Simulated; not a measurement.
**LiPb: a sweep of the PAW cutoff**

An exercise on one series of results from a longer session: the logs are not shown, and one member is left open.

Program: an electronic-structure code. Level of theory: DFT, PBE, PAW with the program's default frozen-core files, scalar-relativistic. These are calculated values, not measurements.

## The structure to begin with

The structure is trigonal, space group R-3m (No. 166). Conventional cell: a = 4.987 Å, b = 4.987 Å, c = 6.188 Å, α = 90.00°, β = 90.00°, γ = 120.00°. Li (site symmetry -3m) is surrounded by 8 Pb at 3.06 to 3.09 Å. Pb (site symmetry -3m) is surrounded by 8 Li at 3.06 to 3.09 Å.

Structure file:

```xyz
2
Lattice="2.4935 1.4396 2.0627 -2.4935 1.4396 2.0627 0.0000 -2.8792 2.0627" Properties=species:S:1:pos:R:3 pbc="T T T"
Li    0.0000    0.0000    3.0940
Pb    0.0000    0.0000    0.0000
```

The cell comes from a crystallographic database entry that wasn't checked; take it as a given geometry, which may be far from equilibrium.

Atoms are numbered in the order of the input: Li1, Pb2.

The first run:

Contents of input.yaml:

```yaml
crystal:
  lattice:
    - [2.4935002839, 1.4396230601, 2.06267]
    - [-2.4935002839, 1.4396230601, 2.06267]
    - [0.0, -2.8792461203, 2.06267]
  atoms:
    - { symbol: Li, position: [0.5, 0.5, 0.5] }
    - { symbol: Pb, position: [0.0, 0.0, 0.0] }
kpoints:
  mp_grid: { grid: [10, 10, 10] }
scf:
  occupations: { method: fermi_dirac, width: 0.03 }
hamiltonian:
  xc: pbe
  pseudopotentials: { kind: paw }
output:
  forces: true
  stress: true
  eigenvalues: true
  efg: { contact_densities: true }
basis:
  ecutwfc: 150
```

Started as:

```sh
> dft run input.yaml --threads 1 --pin off --max-ram 2048MiB --backend cpu --events-out ev --progress --plain --runs-dir out
```

Steps of the session up to this table: With PAW files, cutoff 150 eV; With PAW files, cutoff 200 eV; With PAW files, cutoff 500 eV; With PAW files, cutoff 600 eV; With PAW files, cutoff 800 eV.

One of the session's tables, all rows but one given; the rest of the session is left out.

It belongs to the step «The sweep in one table». 

```
cutoff (eV)  pressure (GPa)
        150            6.62
        200               ?
        500            0.74
        600            0.74
        800            0.74
```

**Question.** Estimate the row for cutoff (eV) = 200.

Worked estimate for «pressure (GPa)». A straight line through the neighbours (150, 6.62) and (500, 0.74) gives 6.62 + (0.74 − 6.62) × (200 − 150) / (500 − 150) = 5.78; a parabola fitted to 3 rows on both sides gives 5.22.

The run gave: pressure (GPa): 2.11. In «pressure (GPa)» the line misses by +3.67 and the parabola by +3.11. Between these rows the values bend or scatter more than so simple an estimate can follow.

Energies are those extrapolated to zero smearing.

Limits of these values: Warnings in the runs' records: gradients without spin orbit, cutoff below recommended.

Time and hardware: 5 timed runs behind this (inputs of 2 atoms) took 3.9 to 14 s of wall time each (median 8.5 s), on one thread of Intel Xeon Platinum 8259CL (Skylake/Cascade Lake). The hosts were shared, so the times are rough. The program was a development build.
